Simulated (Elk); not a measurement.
# InAs (F-43m) in Elk: optical spectrum with PBE

Aim: the optical spectrum of InAs with PBE.

Everything below comes from runs of Elk 11.2.3 (patched build). Logs are shortened: lines on timing, memory, paths and dates and some standing lists are left out, and cuts for length are marked.

**Measured values to compare with.**

From a printed reference work, data compilation, for a bulk crystal of InAs at 4.2 K: band gap 0.418 eV (direct).

The runs below are set against these values where they give the same quantity.

## (1) The structure

Symmetry: F-43m, No. 216, cubic system. Conventional cell: a = 6.036 Å, b = 6.036 Å, c = 6.036 Å, α = 90.00°, β = 90.00°, γ = 90.00°. In (site symmetry -43m) is surrounded by 4 As at 2.61 Å. As (site symmetry -43m) is surrounded by 4 In at 2.61 Å.

## (2) Optical spectrum, PBE

File elk.in:

```
tasks
  0
  120
  121

xctype
  20

rgkmax
  8.0

gmaxvr
  14.0

lmaxapw
  9

lmaxo
  8

nrmtscf
  1.5

lorbcnd
  .true.

nempty
  12

epspot
  1e-06

epsengy
  1e-05

maxscl
  120

stype
  3

swidth
  0.004997908

wplot
  200 100 0
  0.0 1.0

optcomp
  1 1
  2 2
  3 3

sppath
  './'

avec
  0.00000000000 5.70319344412 5.70319344412
  5.70319344412 0.00000000000 5.70319344412
  5.70319344412 5.70319344412 0.00000000000

atoms
  2
  'In.in'
  1
  0.0000000000 0.0000000000 0.0000000000   0.000 0.000 0.000
  'As.in'
  1
  0.7500000000 0.7500000000 0.7500000000   0.000 0.000 0.000

ngridk
  8 8 8

vkloff
  0.25 0.5 0.625
```

File In.in:

```
 'In'                                       : spsymb
 'indium'                                   : spname
  -49.0000                                  : spzn
   209300.4102                              : spmass
  0.285714E-06    2.4600    54.7600    600    : rminsp, rmt, rmaxsp, nrmt
  16                                        : nstsp
   1   0   1   2.00000  T                   : nsp, lsp, ksp, occsp, spcore
   2   0   1   2.00000  T
   2   1   1   2.00000  T
   2   1   2   4.00000  T
   3   0   1   2.00000  T
   3   1   1   2.00000  T
   3   1   2   4.00000  T
   3   2   2   4.00000  T
   3   2   3   6.00000  T
   4   0   1   2.00000  T
   4   1   1   2.00000  F
   4   1   2   4.00000  F
   4   2   2   4.00000  F
   4   2   3   6.00000  F
   5   0   1   2.00000  F
   5   1   1   1.00000  F
   1                                        : apword
    0.1500   0  F                           : apwe0, apwdm, apwve
   0                                        : nlx
   5                                        : nlorb
   0   2                                    : lorbl, lorbord
    0.1500   0  F                           : lorbe0, lorbdm, lorbve
    0.1500   1  F
   1   2                                    : lorbl, lorbord
    0.1500   0  F                           : lorbe0, lorbdm, lorbve
    0.1500   1  F
   2   2                                    : lorbl, lorbord
    0.1500   0  F                           : lorbe0, lorbdm, lorbve
    0.1500   1  F
   1   2                                    : lorbl, lorbord
    0.1500   0  F                           : lorbe0, lorbdm, lorbve
   -2.7840   0  T
   2   2                                    : lorbl, lorbord
    0.1500   0  F                           : lorbe0, lorbdm, lorbve
   -0.6687   0  T
```

File As.in:

```
 'As'                                       : spsymb
 'arsenic'                                  : spname
  -33.0000                                  : spzn
   136573.7220                              : spmass
  0.348155E-06    2.2700    44.7786    500    : rminsp, rmt, rmaxsp, nrmt
  12                                        : nstsp
   1   0   1   2.00000  T                   : nsp, lsp, ksp, occsp, spcore
   2   0   1   2.00000  T
   2   1   1   2.00000  T
   2   1   2   4.00000  T
   3   0   1   2.00000  T
   3   1   1   2.00000  T
   3   1   2   4.00000  T
   3   2   2   4.00000  F
   3   2   3   6.00000  F
   4   0   1   2.00000  F
   4   1   1   1.00000  F
   4   1   2   2.00000  F
   1                                        : apword
    0.1500   0  F                           : apwe0, apwdm, apwve
   0                                        : nlx
   5                                        : nlorb
   0   2                                    : lorbl, lorbord
    0.1500   0  F                           : lorbe0, lorbdm, lorbve
    0.1500   1  F
   1   2                                    : lorbl, lorbord
    0.1500   0  F                           : lorbe0, lorbdm, lorbve
    0.1500   1  F
   2   2                                    : lorbl, lorbord
    0.1500   0  F                           : lorbe0, lorbdm, lorbve
    0.1500   1  F
   2   2                                    : lorbl, lorbord
    0.1500   0  F                           : lorbe0, lorbdm, lorbve
   -1.4917   0  T
   0   2                                    : lorbl, lorbord
    0.1500   0  F                           : lorbe0, lorbdm, lorbve
   -0.5401   0  T
```

Potentials or basis: APW+lo with conduction local orbitals.

Command:

```bash
> OMP_NUM_THREADS=2 elk
```

INFO.OUT:

```text
┌─────────────────────────┐
│ Elk code version 11.2.3 │
└─────────────────────────┘

All units are atomic (Hartree, Bohr, etc.)

┌─────────────────────────────────────────────────┐
│ Ground-state run starting from atomic densities │
└─────────────────────────────────────────────────┘

Lattice vectors :
   0.000000000       5.703193444       5.703193444
   5.703193444       0.000000000       5.703193444
   5.703193444       5.703193444       0.000000000

Reciprocal lattice vectors :
 -0.5508479915      0.5508479915      0.5508479915
  0.5508479915     -0.5508479915      0.5508479915
  0.5508479915      0.5508479915     -0.5508479915

Unit cell volume      :    371.0088788
Brillouin zone volume :   0.6685829574

Muffin-tin inner radius fraction :   0.1000000000E-01

Nuclei treated as point charges

Species : 1 (In)
 parameters loaded from : In.in
 name : indium
 nuclear charge    :   -49.00000000
 electronic charge :    49.00000000
 atomic mass :    209300.4102
 muffin-tin radius :    2.460000000
 number of radial points in muffin-tin :    897
 inner part over the whole radius :   0.9819018655E-02
 number on inner part of muffin-tin    :    644
 approximate nuclear radius :   0.8768807633E-04
 number of mesh points to nuclear radius :    337
 atomic positions (lattice), magnetic fields (Cartesian) :
  1 :   0.00000000  0.00000000  0.00000000    0.00000000  0.00000000  0.00000000

Species : 2 (As)
 parameters loaded from : As.in
 name : arsenic
 nuclear charge    :   -33.00000000
 electronic charge :    33.00000000
 atomic mass :    136573.7220
 muffin-tin radius :    2.270000000
 number of radial points in muffin-tin :    749
 inner part over the whole radius :   0.9789110506E-02
 number on inner part of muffin-tin    :    534
 approximate nuclear radius :   0.7712558785E-04
 number of mesh points to nuclear radius :    271
 atomic positions (lattice), magnetic fields (Cartesian) :
  1 :   0.75000000  0.75000000  0.75000000    0.00000000  0.00000000  0.00000000

Total number of atoms per unit cell :    2
Total muffin-tin volume :    111.3548784
 ratio of muffin-tin to unit cell volume :   0.3001407372

Spin treatment :
 spin-unpolarised

Number of Bravais lattice symmetries :   48
Number of crystal symmetries         :   24
Crystal has no inversion symmetry
Complex Hermitian eigensolver will be used

k-point grid :      8     8     8
k-point offset :   0.2500000000      0.5000000000      0.6250000000
k-point set is reduced with full crystal symmetry group
Total number of k-points :      512

Muffin-tin radius times maximum |G+k| :    8.000000000
 using average radius
Maximum |G+k| for APW functions       :    3.382663848
Maximum (1/2)|G+k|²                   :    5.721207354
Maximum |G| for potential and density :    14.00000000
Constant for pseudocharge density :    9
 order of it for each species :   16  16
 order of it for pair densities of each species (exact exchange by exxq0 0: 18) :   14  12
Radial integration step length :    1

G-vector grid sizes :     36    36    36
Number of G-vectors :    17153

Maximum angular momentum used for
 APW functions            :    9
 outer part of muffin-tin :    8
 inner part of muffin-tin :    2

Total nuclear charge    :   -82.00000000
Total core charge       :    48.00000000
Total valence charge    :    34.00000000
Total excess charge     :    0.000000000
Total electronic charge :    82.00000000

Effective Wigner radius, rₛ :    1.026031310

Number of empty states         :     24
Total number of valence states :     42
Total number of core states    :     48

Conduction state local-orbitals added automatically
Third-order local-orbitals added for an l without core states : F
Total number of local-orbitals :    194

Exchange-correlation functional :     20     0     0
 Perdew-Burke-Ernzerhof, Phys. Rev. Lett. 77, 3865 (1996)
 gradient requirement :    1
 generalised gradient approximation (GGA)

Smearing type :    3
 Fermi-Dirac
Smearing width :   0.4997908000E-02
Effective electronic temperature (K) :    1578.214523

Mixing type :    3
[... 11 lines left out ...]

Energies :
 Fermi                       :     0.74936327366156E-01
 sum of occupied eigenvalues :     -4857.4666896489
 electron kinetic            :      8492.2131202020
 core electron kinetic       :      8101.0921228018
 Coulomb                     :     -16393.111815496
 Coulomb potential           :     -13026.170317661
 nuclear-nuclear             :     -815.09726736732
 electron-nuclear            :     -18145.691693203
 Madelung                    :     -9880.0266566655
 xc potential                :     -323.50949218972
 exchange                    :     -239.66758741787
 correlation                 :     -4.2503773255660
 electron entropic           :    -0.20986707992189E-04
 total energy                :     -8144.8166810243

Density of states at Fermi energy :   0.1331681911
 (states/Hartree/unit cell)

Estimated indirect band gap :   0.4011404319E-01
 from k-point 512 to k-point 1
Estimated direct band gap   :   0.4111127788E-01
 at k-point 1

Charges :
 core                        :    48.00000000
 valence                     :    34.00000000
 interstitial                :    3.668844480
 muffin-tins (core leakage)
  species : 1 (In)
   atom 1                    :    46.97523869     (  0.2939168597E-03)
  species : 2 (As)
   atom 1                    :    31.35591683     (  0.3146639039E-03)
 total in muffin-tins        :    78.33115552
 total calculated charge     :    81.99947100
 total charge                :    82.00000000
 error                       :   0.5289960369E-03

┌─────────────────┐
│ Loop number : 2 │
└─────────────────┘

Energies :
 Fermi                       :     0.75979736991882E-01
 sum of occupied eigenvalues :     -4857.4138704690
 electron kinetic            :      8492.0030404900
 core electron kinetic       :      8100.9452714841
 Coulomb                     :     -16393.127032290
 Coulomb potential           :     -13026.150698125
 nuclear-nuclear             :     -815.09726736732
 electron-nuclear            :     -18145.740424185
 Madelung                    :     -9880.0516832281
 xc potential                :     -323.26621283415
 exchange                    :     -239.66823231516
 correlation                 :     -4.2504137111974
 electron entropic           :    -0.21273319819497E-04
 total energy                :     -8145.0426591002

Density of states at Fermi energy :   0.1352659919
 (states/Hartree/unit cell)

Estimated indirect band gap :   0.3994808949E-01
 from k-point 512 to k-point 1
Estimated direct band gap   :   0.4094875477E-01
 at k-point 1

Charges :
 core                        :    48.00000000
 valence                     :    34.00000000
 interstitial                :    3.669541940
 muffin-tins (core leakage)
  species : 1 (In)
   atom 1                    :    46.97794993     (  0.2936980544E-03)
  species : 2 (As)
   atom 1                    :    31.35250813     (  0.3147669261E-03)
 total in muffin-tins        :    78.33045806
 total calculated charge     :    81.99947097
 total charge                :    82.00000000
 error                       :   0.5290263146E-03

RMS change in Kohn-Sham potential (target) :   0.1319971632     (  0.1000000000E-05)
Absolute change in total energy (target)   :   0.2259780759     (  0.1000000000E-04)

[... 13 loops left out; their totals and residuals stand in TOTENERGY.OUT and RMSDVS.OUT ...]

┌──────────────────┐
│ Loop number : 16 │
└──────────────────┘

Energies :
 Fermi                       :     0.18286873759318
 sum of occupied eigenvalues :     -4850.0833335324
 electron kinetic            :      8492.8937957233
 core electron kinetic       :      8100.5658199681
 Coulomb                     :     -16393.325008507
 Coulomb potential           :     -13024.982592731
 nuclear-nuclear             :     -815.09726736732
 electron-nuclear            :     -18147.161819209
 Madelung                    :     -9880.8337121416
 xc potential                :     -317.99453652470
 exchange                    :     -239.68859745544
 correlation                 :     -4.2520029052692
 electron entropic           :    -0.48774580013357E-04
 total energy                :     -8144.3718619191

Density of states at Fermi energy :   0.3475205305
 (states/Hartree/unit cell)

Estimated indirect band gap :   0.3044811376E-01
 from k-point 512 to k-point 1
Estimated direct band gap   :   0.3166011468E-01
 at k-point 1

Charges :
 core                        :    48.00000000
 valence                     :    34.00000000
 interstitial                :    3.697788039
 muffin-tins (core leakage)
  species : 1 (In)
   atom 1                    :    47.11053494     (  0.2841942658E-03)
  species : 2 (As)
   atom 1                    :    31.19167702     (  0.3145608864E-03)
 total in muffin-tins        :    78.30221196
 total calculated charge     :    81.99947096
 total charge                :    82.00000000
 error                       :   0.5290368609E-03

RMS change in Kohn-Sham potential (target) :   0.9842631094E-08 (  0.1000000000E-05)
Absolute change in total energy (target)   :   0.5036124094E-05 (  0.1000000000E-04)

Convergence targets achieved

┌──────────────────┐
│ Loop number : 17 │
└──────────────────┘

Energies :
 Fermi                       :     0.18286873292127
 sum of occupied eigenvalues :     -4850.0833337367
 electron kinetic            :      8492.8937954687
 core electron kinetic       :      8100.5658197194
 Coulomb                     :     -16393.325008495
 Coulomb potential           :     -13024.982592683
 nuclear-nuclear             :     -815.09726736732
 electron-nuclear            :     -18147.161819243
 Madelung                    :     -9880.8337121534
 xc potential                :     -317.99453652214
 exchange                    :     -239.68859745485
 correlation                 :     -4.2520029053126
 electron entropic           :    -0.48774576614259E-04
 total energy                :     -8144.3718621611

Density of states at Fermi energy :   0.3475205026
 (states/Hartree/unit cell)

Estimated indirect band gap :   0.3044811458E-01
 from k-point 512 to k-point 1
Estimated direct band gap   :   0.3166011546E-01
 at k-point 1

Charges :
 core                        :    48.00000000
 valence                     :    34.00000000
 interstitial                :    3.697788032
 muffin-tins (core leakage)
  species : 1 (In)
   atom 1                    :    47.11053494     (  0.2841942655E-03)
  species : 2 (As)
   atom 1                    :    31.19167703     (  0.3145608889E-03)
 total in muffin-tins        :    78.30221197
 total calculated charge     :    81.99947096
 total charge                :    82.00000000
 error                       :   0.5290368597E-03

┌──────────────────────────────┐
│ Self-consistent loop stopped │
└──────────────────────────────┘

Warning : core states of species 1 leak from the muffin-tin :   0.2841942655E-03

Warning : core states of species 2 leak from the muffin-tin :   0.3145608889E-03

Wrote STATE.OUT
```

Run time: 9 min. Hardware: 2 threads of Arm Neoverse V2, shared host; peak memory 0.31 GiB.

Results:

```
Free energy            : -221619.6485 eV
Band gap on the k mesh : 0.83 eV, indirect (least direct gap 0.86 eV)
```

Dielectric function (mean over the directions given):
```
energy (eV)  real part  imaginary part
       0.27      13.88            0.26
       1.22      13.68            3.44
       2.31      11.39           13.37
       3.27       9.94            9.26
       4.35      -3.05           17.15
       5.31      -2.23            8.13
       6.39      -4.44            5.08
       7.48      -2.92            2.84
       8.44      -2.40            1.94
       9.52      -1.42            1.30
      10.48      -1.14            0.77
      11.56      -0.60            0.52
      12.52      -0.26            0.47
      13.61      -0.13            0.41
      14.69       0.09            0.26
      15.65       0.32            0.26
      16.73       0.39            0.37
      17.69       0.47            0.27
      18.78       0.53            0.36
      19.86       0.45            0.33
```

Caveat: the basis isn't converged for spectra; spectra need much finer meshes, so this one isn't converged; independent-particle spectra lack excitons; spin-orbit coupling is left out, which moves the levels of the heavy elements; some core charge leaks from the spheres.

## (3) Against experiment

Step 2. A measured gap of InAs is 0.418 eV (direct; 4.2 K; a printed reference work, data compilation); the calculated 0.83 eV misses it by +0.41 eV. Spin-orbit coupling on As, In is left out. The value is that of PBE on a finite k mesh, which can miss the band edges, without temperature or zero-point motion.
